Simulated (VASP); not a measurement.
# MgH₂: on-the-fly training of a machine-learned force field

MgH₂, Pnma (no. 62), 72 atoms in the cell. PBE, machine-learned force field (on-the-fly training); PAW potentials Mg, H (PBE set).

Atoms in the training cell: 72; Temperature the field is meant for (K): 300; Ensemble of the training: NpT, Langevin, temperature ramp.

## Input

INCAR:
```
PREC = Normal ; ENCUT = 330
EDIFF = 1E-6 ; ISMEAR = 0
SIGMA = 0.05 ; ALGO = Normal
LREAL = Auto ; LASPH = T
NELM = 80 ; NELMIN = 4
LWAVE = F ; LCHARG = F
GGA = PE ; KPAR = 2
NCORE = 2 ; IBRION = 0
NSW = 4000 ; POTIM = 0.5
TEBEG = 90 ; TEEND = 390
ISYM = 0 ; MDALGO = 3
LANGEVIN_GAMMA = 10 10 ; ISIF = 3
RANDOM_SEED = 955042 0 0 ; LANGEVIN_GAMMA_L = 5
PMASS = 100 ; ML_LMLFF = T
ML_MODE = train ; NWRITE = 0
ML_MCONF = 600 ; ML_MB = 1200
```

KPOINTS:
```
k-points
0
Monkhorst-Pack
  2 2 1
```

POSCAR:
```
MgH2
1.0
    5.300768000000      3.113329000000      0.000000000000
   -5.300768000000      6.226658000000      0.000000000000
    0.000000000000      0.000000000000     11.993590000000
Mg H
24 48
Direct
    0.736451559602      0.994012713236      0.447128028203
    0.761481332185      1.005206264389      0.948919325161
    0.075132258553      0.329871736860      0.452116229698
    0.098432462027      0.328412165560      0.942200560904
    0.420724700428      0.680055414023      0.449385454357
    0.404068847887      0.672159080521      0.942551261690
    0.241105731889     -0.000255284113      0.048061026983
    0.252759905716     -0.001987848559      0.548680768596
    0.590744808708      0.337624071241      0.043409992556
    0.574085048584      0.328507006283      0.550763261160
    0.906058862622      0.672169941072      0.051439970054
    0.906627572810      0.661588406664      0.549647489624
    0.400736232206      0.161573109016      0.302754029348
    0.416824066549      0.177864925531      0.805214353188
    0.737683143050      0.508780658968      0.296117972788
    0.751540410570      0.499650232109      0.791682037456
    0.080939382749      0.832065519025      0.306442073375
    0.080169887301      0.842026819011      0.796131699443
    0.574423527581      0.829689447133      0.205618027832
    0.602231875814      0.847316206669      0.701581797263
    0.927432919590      0.169384350074      0.195335821296
    0.923802447023      0.176111107030      0.696386686487
    0.250277689641      0.499656646126      0.201418210449
    0.245256932550      0.500903376387      0.699583054850
    0.652485509329      0.790422378627      0.041809308982
    0.639750271925      0.793550929414      0.530912113874
    0.995578301429      0.123736031473      0.032470223245
    0.984730838811      0.136692595062      0.532050977878
    0.318276420419      0.471778219348      0.031341263449
    0.321454754319      0.464207468671      0.535100133113
    0.350927406130      0.212436701876      0.460086147961
    0.321433265972      0.196584507911      0.961647622227
    0.675113450223      0.539997687662      0.460349536459
    0.667823097860      0.534137861434      0.960071812205
    0.008167700153      0.867251075716      0.463174477671
    0.026826354829      0.866203599201      0.954787339050
    0.339247010863      0.958727990971      0.207962417866
    0.330889413481      0.959725422460      0.709594263310
    0.646102362300      0.292376122372      0.212912723506
    0.663241907046      0.290246848496      0.714777245177
    0.996949248033      0.614821595564      0.213960299786
    0.981480951045      0.624052545711      0.707540022672
    0.678740458843      0.039810473129      0.284668630350
    0.681118564382      0.041399911582      0.788811598724
    0.018921053176      0.369985475824      0.289769332457
    0.027189171116      0.367410290962      0.787975701642
    0.342188180475      0.695049245266      0.285638573636
    0.352773207018      0.704691649335      0.795073946080
    0.255755715226      0.233031169812      0.176285438206
    0.266516398679      0.231539819806      0.673426794909
    0.586995850430      0.564023079440      0.164441107098
    0.604783368372      0.587937709145      0.662581539909
    0.928045608331      0.908310332049      0.164648123471
    0.926247073162      0.913987582133      0.671930900735
    0.733679669566      0.749222795078      0.327703848607
    0.731288051633      0.752547376356      0.830303487789
    0.068117505259      0.109736160544      0.338041545208
    0.066747822940      0.100377591555      0.840172023005
    0.380037831193      0.429691459193      0.331515097144
    0.405707484844      0.420975818261      0.832303227548
    0.609869274212      0.087923986649      0.094261674380
    0.588493435813      0.071828006353      0.596925960941
    0.920660575635      0.409144417332      0.083639005302
    0.941994462293      0.413918542717      0.585411930901
    0.261740593359      0.749009197247      0.084706255744
    0.279137682125      0.735286621117      0.576767562760
    0.403025971322      0.937460671401      0.413841900593
    0.381985128676      0.928411820433      0.916544075540
    0.737383405350      0.246532894763      0.419879198181
    0.736437856255      0.250041774675      0.915605550185
    0.092667453192      0.595244843340      0.420823896202
    0.078080050953      0.596928712098      0.915840237646
```

Commands:
```
cat potpaw_PBE.64/Mg/POTCAR potpaw_PBE.64/H/POTCAR > POTCAR
# POSCAR: the crystal's sites, moved at random by about 0.06 A along each axis
mpirun -np 4 vasp_std > vasp.out
cp ML_ABN ../ML_AB.train
cp ML_FFN ../ML_FF.train
```

## Result

- MD steps with a DFT calculation: 222
- MD steps: 4000
- Force error on the training data while learning (meV/Å): 18.1
- Energy error on the training data while learning (meV/atom): 0.280
- Last threshold of the force error (eV/Å): 0.0090

Errors on the training data as learning went on:

| MD step | Energy (meV/atom) | Forces (meV/Å) | Stress (kbar) |
|---|---|---|---|
| 1 | 6.010 | 29.3 | 21.54 |
| 5 | 0.024 | 23.2 | 0.02 |
| 9 | 0.035 | 16.9 | 0.02 |
| 23 | 0.030 | 13.3 | 0.05 |
| 265 | 0.083 | 13.6 | 0.33 |
| 867 | 0.094 | 14.8 | 0.47 |
| 1361 | 0.144 | 14.8 | 0.48 |
| 1885 | 0.157 | 15.0 | 0.51 |
| 2107 | 0.186 | 15.4 | 0.52 |
| 2965 | 0.206 | 15.6 | 0.53 |
| 3195 | 0.223 | 16.1 | 0.55 |
| 3510 | 0.224 | 16.8 | 0.59 |
| 3721 | 0.267 | 17.6 | 0.62 |
| 4000 | 0.280 | 18.1 | 0.65 |

DFT calculations in each fifth of the run: 52, 31, 44, 32, 63.

ML_LOGFILE:
```
ML_LOGFILE 0.2.5

* MEMORY INFORMATION ********************

Estimated memory consumption for ML force field generation (MB):

Persistent allocations for force field  :    911.0
|
|-- CMAT for basis  :     66.4
|-- SINV for basis  :     17.0
|-- FMAT for basis  :    788.0
|-- DESC for basis  :      6.7
|-- DESC product matrix  :      8.7

Persistent allocations for ab initio data     :      3.7
|
|-- Ab initio data  :      3.5
|-- Ab initio data (new)  :      0.2

Temporary allocations for sparsification  :    398.4
|
|-- SVD matrices  :    398.3

Other temporary allocations  :     69.2
|
|-- Descriptors  :     14.1
|-- Regression  :     39.2
|-- Prediction  :     15.9

Total memory consumption  :   1398.8

********************

* MACHINE LEARNING SETTINGS ********************

General settings
------------------------------------------------------------
Machine learning operation mode in strings (supertag)  :         train (I) ML_MODE
Machine learning operation mode  :             0     ML_ISTART
Machine learning force field type  :        kernel     ML_TYPE
Controls the verbosity of the output at each MD step when machine learning is used  :             1     ML_OUTPUT_MODE
[... 436 lines left out ...]

Program part                                         system clock (sec)       cpu time (sec)
---------------------------------------------------|--------------------|-------------------
Setup (file I/O, parameters,...)                   |              0.508 |              0.444
Descriptor and design matrix                       |            517.634 |            500.198
Sparsification of configurations                   |             35.888 |             35.077
Regression                                         |             36.219 |             35.082
Prediction                                         |            885.495 |            851.655
---------------------------------------------------|--------------------|-------------------
TOTAL                                              |           1475.744 |           1422.456

********************
```

Limits: These errors are on the data that the field was fitted to, not on fresh structures.

VASP 6.6.1 took 4221 s on 4 cores (Intel Xeon 6975P-C (Granite Rapids)), a shared host.
